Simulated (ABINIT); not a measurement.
Runs of ABINIT 10.8.3 (patched build) on YSb. Symmetry: Fm-3m, No. 225, cubic system. The conventional cell has a = 6.190 Å, b = 6.190 Å, c = 6.190 Å, α = 90.00°, β = 90.00°, γ = 90.00°. Sb (site symmetry m-3m) is surrounded by 6 Y at 3.10 Å. Y (site symmetry m-3m) has 6 Sb at 3.10 Å as nearest neighbours. 

```tsv
task	level	potentials or basis	cell	k mesh	cutoff (eV)	fine-grid cutoff	stop of the response cycle (tolvrs)	q points	q points (reduced)	cell freedom (optcell)	gap on the mesh (eV)	pressure (GPa)
single point	PBEsol	PseudoDojo NC SR PBEsol v0.4.1 standard	as given	6 × 6 × 6	980	-	-	-	-	-	none	-2.9
single point	LDA	JTH PAW LDA v2.0	cell relaxed	6 × 6 × 6	435	870.764 eV	-	-	-	-	none	-0.1
phonons at a zone-boundary q	PBEsol	PseudoDojo NC SR PBEsol v0.4 stringent	as given	4 × 4 × 4, with 4 shifts	1252	-	1e-09	["W"]	[[0.5, 0.25, 0.75]]	-	-	(a)
single point	LDA	PseudoDojo NC SR LDA v0.4.1 standard	as given	6 × 6 × 6	1088	-	-	-	-	-	none	-3.9
relaxation of cell and atoms	PBEsol	PseudoDojo NC SR PBEsol v0.4.1 standard	relaxed	6 × 6 × 6	1088	-	-	-	-	2	none	0.0
single point	PBEsol	PseudoDojo NC SR PBEsol v0.4 stringent	as given	6 × 6 × 6	1252	-	-	-	-	-	none	-2.5
optical spectrum	LDA	PseudoDojo NC SR LDA v0.4.1 standard	as given	6 × 6 × 6, with 4 shifts	1088	-	-	-	-	-	-	-3.9
single point	PBEsol	PseudoDojo NC SR PBEsol v0.4.1 standard	cell relaxed	6 × 6 × 6	1088	-	-	-	-	-	none	-0.1
```

Alike in all rows: no spin polarisation; smearing fermi-dirac 0.05 eV.

**Question.** Estimate the missing entries.

**Answer.** (a) -2.4.

Caveats: the mesh is coarse for a metal's response (some runs); the intraband (Drude) term is left out (some runs); spectra need much finer meshes, so this one isn't converged (some runs); independent-particle spectra lack excitons (some runs).

A k mesh can miss the band edges, and the runs leave out spin-orbit coupling on Sb, Y.

A gap of «none» marks a metal or a gap under the smearing width.

The runs don't all hold the same shells in valence.

Time and hardware: 8 timed runs behind this took 4 s to 42 min of wall time each (median 30 s), on 1 to 4 threads or MPI ranks of various Arm Neoverse and Intel Xeon processors. Among them: PBEsol single point (3 runs), 10 to 35 s each on 4 MPI ranks; LDA single point (2 runs), 4 to 26 s each on 1 to 4 threads or MPI ranks; PBEsol cell relaxation, 73 s on 4 MPI ranks. Launch command of the longest: `mpirun --bind-to none -np 4 abinit run.abi > log 2>&1`. The times give a sense of scale, and aren't a controlled comparison. The hosts were shared with other jobs, which can slow a run.
